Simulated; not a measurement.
## Ca₃PN, settings compared

Run with:

```bash
dft run input.yaml --threads 1 --pin off --max-ram 2560MiB --backend cpu --events-out ev --progress --plain --runs-dir out
```

Input:

```yaml
crystal:
  lattice:
    - [4.696695, 0.0, 0.0]
    - [0.0, 4.696695, 0.0]
    - [0.0, 0.0, 4.696695]
  atoms:
    - { symbol: Ca, position: [0.0, 0.5, 0.5] }
    - { symbol: Ca, position: [0.5, 0.0, 0.5] }
    - { symbol: Ca, position: [0.5, 0.5, 0.0] }
    - { symbol: "N", position: [0.5, 0.5, 0.5] }
    - { symbol: P, position: [0.0, 0.0, 0.0] }
  symmetry: { tolerance: 0.0003 }
kpoints:
  mp_grid: { grid: [4, 4, 4], shift: [0, 0, 0] }
magnetization:
  spin_polarized: false
scf:
  occupations: { method: fermi_dirac, width: 0.011 }
hamiltonian:
  pseudopotentials: { kind: paw }
  xc: r2scan
basis:
  ecutwfc: 500
output:
  forces: true
  stress: true
  eigenvalues: true
```

Origin of the cell: a database entry, scaled a little.

Output of this run (shortened):

```
SCF iter   1: F=—  HF=-6614.896979 eV  Δρ=7.39e-3  dr2=7.52e-2  dr2_τ=1.08e-1
SCF iter   2: F=—  HF=-6615.086675 eV  Δρ=3.70e-3  dr2=1.13e-2  dr2_τ=1.38e-3  defer=10
SCF iter   3: F=—  HF=-6615.085022 eV  Δρ=1.25e-3  dr2=1.46e-3  dr2_τ=1.43e-4  defer=10
SCF iter   4: F=—  HF=-6615.084966 eV  Δρ=3.27e-4  dr2=8.79e-5  dr2_τ=1.34e-5  defer=10
SCF iter   5: F=—  HF=-6615.084983 eV  Δρ=9.85e-5  dr2=1.19e-5  dr2_τ=9.98e-7  defer=10
SCF iter   6: F=—  HF=-6615.084983 eV  Δρ=3.36e-5  dr2=1.99e-6  dr2_τ=1.44e-7  defer=10
SCF iter   7: F=—  HF=-6615.084983 eV  Δρ=1.40e-5  dr2=3.58e-7  dr2_τ=6.26e-9  defer=10
SCF iter   8: F=-6615.084983 eV  HF=-6615.084983 eV  Δρ=3.09e-6  dr2=1.76e-8  dr2_τ=3.43e-10
SCF 1 converged in 8 iterations: F = -6615.084983 eV  dr2 = 1.76e-8
SCF converged after 8 iterations
Free energy (F): -6615.084983 eV
Harris-Foulkes:  -6615.084983 eV  (|F-HF|=1.32e-8)
Internal energy: -6615.084983 eV  (E = F + TS)
E sigma→0 (E₀):  -6615.084983 eV
Fermi energy:    8.311098 eV
--- Per-component energies (eV) ---
  E_band       = -399.679426
  E_kinetic    = 1038.074565
  E_local      = -2520.875169  (includes V_loc(G=0)·N_el)
  E_nonlocal   = 267.473734
  E_hartree    = 859.194461
  E_xc         = -530.905334
  E_vxc        = -734.681100  (∫ρ·V_xc dr)
  E_paw        = -3295.691421  (= ΣΔE_a)
  E_vpaw       = -210.791873  (= ΣTr[D̂ρ^β])
  E_aug_tail   = 0.000005  (compensation charges beyond the density's cutoff)
  E_vtau       = 42.729046  (kinetic-family band-sum trace: ∫τ·v_τ [+ j·A + Jᵃ·Aᵃ] dr)
  E_ewald      = -2431.573421
  E_core_change = -0.782403  (= ΣΔE_core)
  E_smearing   = -0.000000  (= −TS)
  Σ components = -6615.084983   (vs F -6615.084983, Δ=0.00e0)
--- Forces (eV/Å), atoms counted from 1 ---
  atom   1  Ca     0.000000    -0.000000    -0.000000
  atom   2  Ca     0.000000    -0.000000    -0.000000
  atom   3  Ca     0.000000    -0.000000     0.000000
  atom   4  N      0.000000    -0.000000    -0.000000
  atom   5  P     -0.000000     0.000000     0.000000
  max |Σ_I F_I| component: 0.0 eV/Å
--- Stress (GPa, compression-positive) ---
        0.124970       0.000000       0.000000
        0.000000       0.124970       0.000000
        0.000000       0.000000       0.124970
  P = ⅓ Tr σ = 0.1250 GPa (1.250 kbar)
```

The same input was run again with these changes:

1. `scf.eigensolver.kind` default → davidson; `basis.precision` default → f64
2. `scf.n_extra_bands` default → 2
3. `basis.xc_grid` default → 4; `scf.mixing.preconditioner` default → kerker_dos
4. `hamiltonian.xc` r2scan → pbesol

| run | end | SCF iterations | P (GPa) | max force component (eV/Å) | moment (μB) | ΔE(σ→0) (meV/atom) |
| --- | --- | --- | --- | --- | --- | --- |
| base | converged | 8 | 0.12 | 0.000 | – | 0 |
| 1 | converged | 8 | 0.13 | 0.000 | – | 0.00 |
| 2 | converged | 7 | 0.12 | 0.000 | – | 0.00 |
| 3 | converged | 7 | 0.12 | 0.000 | – | 0.00 |
| 4 | converged | 7 | -1.40 | 0.000 | – | – |

Energies are compared only where functional, datasets, charge and starting cell are the same.

The base run ran for 5.9 s on 1 thread of AMD EPYC 7R43 64-Core Processor (Zen 3), on a shared host, peak memory 0.66 GiB, from the program's own first density.
